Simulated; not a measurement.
# Equilibrium volume of SnSe by functional

```yaml
crystal:
  lattice:
    - [0.00000, 3.01043, 3.01043]
    - [3.01043, 0.00000, 3.01043]
    - [3.01043, 3.01043, 0.00000]
  atoms:
    - { symbol: Sn, position: [0.00000, 0.00000, 0.00000] }
    - { symbol: Se, position: [0.50000, 0.50000, 0.50000] }
```

Conventional cell: a = 6.021 Å, b = 6.021 Å, c = 6.021 Å, α = 90.00°, β = 90.00°, γ = 90.00°. Sn (atom 1) has 6 Se at 3.01 Å as nearest neighbours. Se (atom 2) has 6 Sn at 3.01 Å as nearest neighbours.

Structure from Materials Project entry mp-2693 (possibly hypothetical), not relaxed further.

No spin–orbit coupling, which matters for the heavy atoms here.

All-electron LAPW, scalar-relativistic.

Settings: a Γ-centred 11×11×11 k mesh, Fermi–Dirac smearing of 0.05 eV, basis error target 1 meV/atom, no spin polarisation.

With PBEsol, a Birch–Murnaghan fit over five volumes gives V0 = 26.34 Å³/atom, B0 = 55.7 GPa and B0′ = 4.30. At the listed cell (27.28 Å³/atom) the functionals give these pressures:

```csv
functional,P (GPa)
PBEsol,-1.82
LDA,-3.24
r²SCAN,-0.01
PBE,1.03
```

Task: Taking the stiffness at this cell, B = B0 + B0′P = 47.9 GPa, to hold for all functionals, estimate each one's zero-pressure volume for this shape.

Result: Murnaghan's form from the cell, V0 = V (1 − B0′P/B)^(−1/B0′), gives LDA 25.71, r²SCAN 27.27, PBE 27.91 Å³/atom, against 26.34 for PBEsol; in length, LDA -0.8 %, r²SCAN +1.2 %, PBE +1.9 % from PBEsol. Each functional's own stiffness differs, by 20 to 30 % at times, and the shifts of volume are uncertain by as much.

Task: A second LDA run at V/V(cell) = 0.96 gives -1.20 GPa. Use both LDA points to improve its estimate.

Result: The mean modulus over that step is −ΔP/Δln V = 50 GPa. A Murnaghan curve with the same B0′ through both points has B0 = 60 GPa and V0 = 25.64 Å³/atom, which replaces the first estimate of 25.71.

Task: A second r²SCAN run at V/V(cell) = 1.04 gives -1.92 GPa. Use both r²SCAN points to improve its estimate.

Result: The mean modulus over that step is −ΔP/Δln V = 49 GPa. A Murnaghan curve with the same B0′ through both points has B0 = 53 GPa and V0 = 27.27 Å³/atom, which confirms the first estimate of 27.27.

Task: A second PBE run at V/V(cell) = 1.04 gives -0.87 GPa. Use both PBE points to improve its estimate.

Result: The mean modulus over that step is −ΔP/Δln V = 49 GPa. A Murnaghan curve with the same B0′ through both points has B0 = 48 GPa and V0 = 27.85 Å³/atom, which replaces the first estimate of 27.91.

Run times: 11 timed runs behind this (inputs of 2 atoms) needed 10 to 19 s of wall time each (median 14 s), on one thread (processor not recorded). The program was a development build.
